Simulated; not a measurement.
# Two states of CrF$_{3}$

```xyz
8
Lattice="2.4159 1.3948 4.4545 -2.4159 1.3948 4.4545 0.0000 -2.7896 4.4545" Properties=species:S:1:pos:R:3 pbc="T T T"
Cr    0.0000    0.0000    0.0000
Cr    0.0000    0.0000    6.6818
F     0.6856    1.3948    7.7954
F    -1.5508   -0.1036    7.7954
F     0.8651   -1.2912    7.7954
F    -0.6856   -1.3948    5.5682
F     1.5508    0.1036    5.5682
F    -0.8651    1.2912    5.5682
```

Single point with r2SCAN. Cutoff 500 eV, PAW datasets, 5×5×5 Γ-centred k mesh, fermi-dirac filling (width 0.1 eV).

State A: Cr1 up, Cr2 up (collinear spin). State B: Cr1 down, Cr2 up (collinear spin).

Q: Which state is lower, and how do they differ?

A: State B is lower by 1.7 meV an atom at zero smearing.

| state | free energy (meV/atom) | largest moment in a small sphere (μB) | net moment (μB/cell) | gap on mesh (eV) | pressure (GPa) | largest force (eV/Å) |
| --- | --- | --- | --- | --- | --- | --- |
| A | 1.7 | 2.42 | 6.00 | 2.43 | 0.1 | 0.07 |
| B | 0.0 | 2.38 | 0.00 | 3.05 | -0.3 | 0.11 |

Origin: a database entry at a rescaled volume. Caveats: an odd or shifted mesh can miss the band edges, so this level's true gap may be smaller.

Run times: of two timed runs behind this (inputs of 8 atoms), the shorter took 2.7 min of wall time and the longer 5.6 min, on one thread (processor not recorded). The program was a development build.
